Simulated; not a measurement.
# NaH: the effect of functional

NaH:

```
Na H
1.0
     0.00000    2.48786    2.48786
     2.48786    0.00000    2.48786
     2.48786    2.48786    0.00000
Na H
1 1
Direct
  0.00000 0.00000 0.00000
  0.50000 0.50000 0.50000
```

The cell isn't the ideal one: volume scaled by 1.06.

Alike in all runs:

| Property | Result |
| --- | --- |
| Program | unnamed code |
| Task | single point |
| Potentials or basis | all-electron LAPW, scalar-relativistic |
| Basis error allowed | 0.001 eV/atom |
| k mesh | 9 × 9 × 9 |
| Occupations | fermi-dirac, width 0.05 eV |
| Spin | no spin polarisation |

```tsv
functional	cutoff	gap on the mesh (eV)	pressure (GPa)
LDA	145 eV (chosen from the basis error)	3.57	-3.5
PBEsol	145 eV (chosen from the basis error)	3.72	-2.2
r2SCAN	147 eV (chosen from the basis error)	?	?
```

What does the run with functional r2SCAN give?

gap on the mesh 4.49 eV; pressure -2.2 GPa.

Caveats: an odd mesh through Γ misses points on the zone boundary, where band edges often lie.

Wall times with 2 atoms in the input: LDA single point, 1.2 s; PBEsol single point, 1.6 s; r2SCAN single point, 1.7 s. They ran on one thread of Intel Xeon 6975P-C (Granite Rapids). Each time covers all that its run computed. The hosts were shared with other jobs. The program was a development build.
